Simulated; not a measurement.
CaNi2:

```xyz
6
Lattice="0.0000 3.5627 3.5627 3.5627 0.0000 3.5627 3.5627 3.5627 0.0000" Properties=species:S:1:pos:R:3 pbc="T T T"
Ni    2.6720    2.6720    0.8907
Ni    2.6720    0.8907    2.6720
Ni    0.8907    2.6720    2.6720
Ni    0.8907    0.8907    0.8907
Ca    5.3440    5.3440    5.3440
Ca    3.5627    3.5627    3.5627
```

The cell is a database's computed one.

Base run:

| Property | Result |
| --- | --- |
| Program | unnamed code |
| Functional | r2SCAN |
| Potentials or basis | built-in PAW |
| Cutoff | 500 eV (not typed: the program's choice for these potentials) |
| k mesh | 7 × 7 × 7 |
| Occupations | fermi-dirac, width 0.05 eV |
| Spin | collinear spin, ferromagnetic start |
| Starting moments | [1.0, 1.0, 1.0, 1.0, 0.0, 0.0] μB |

Its results: band gap on the k mesh none (metal or under the smearing width); pressure -0.2 GPa; net moment 0.74 μB per cell.

Task: After a change of settings the same cell gave: band gap on the k mesh none (metal or under the smearing width); pressure 7.0 GPa; net moment 0.00 μB per cell. Which change was it?
A. functional from r2SCAN to PBE; cutoff from 500 eV (not typed: the program's choice for these potentials) to 600 eV
B. functional from r2SCAN to PBE; potentials or basis from built-in PAW to PseudoDojo stringent (PBE files); cutoff from 500 eV (not typed: the program's choice for these potentials) to 1415 eV
C. functional from r2SCAN to BLYP; cutoff from 500 eV (not typed: the program's choice for these potentials) to 420 eV (not typed: the program's choice for these potentials)
D. functional from r2SCAN to PBE; cutoff from 500 eV (not typed: the program's choice for these potentials) to 420 eV (not typed: the program's choice for these potentials); k mesh from 7 × 7 × 7 to 4 × 4 × 4

Result: C.

Caveats: the PAW data sets come from PBE, with cores solved anew for the run's functional, which leaves a small shift of forces and pressure; the magnetic or orbital state may not be the lowest (some runs); the starting moments weren't kept (some runs).

Timing: 8 timed runs behind this (inputs of 6 atoms) took 3.9 s to 5.5 min of wall time each (median 1.7 min), on 2 threads of Intel Xeon 6975P-C (Granite Rapids) or Intel Xeon at 2.5 GHz (Skylake/Cascade Lake). Of these: PBE single point (3 runs), 3.9 to 97 s each; BLYP band structure, 83 s; r2SCAN band structure, 2.7 min; PBE band structure, 5.5 min. Launch command: `dft run input.yaml --threads 2 --pin off --max-ram 5120MiB --backend cpu --events-out ev --progress --plain --runs-dir out`. The times give a sense of scale, and aren't a controlled comparison. The hosts were shared, so the times are rough. The program was a development build.
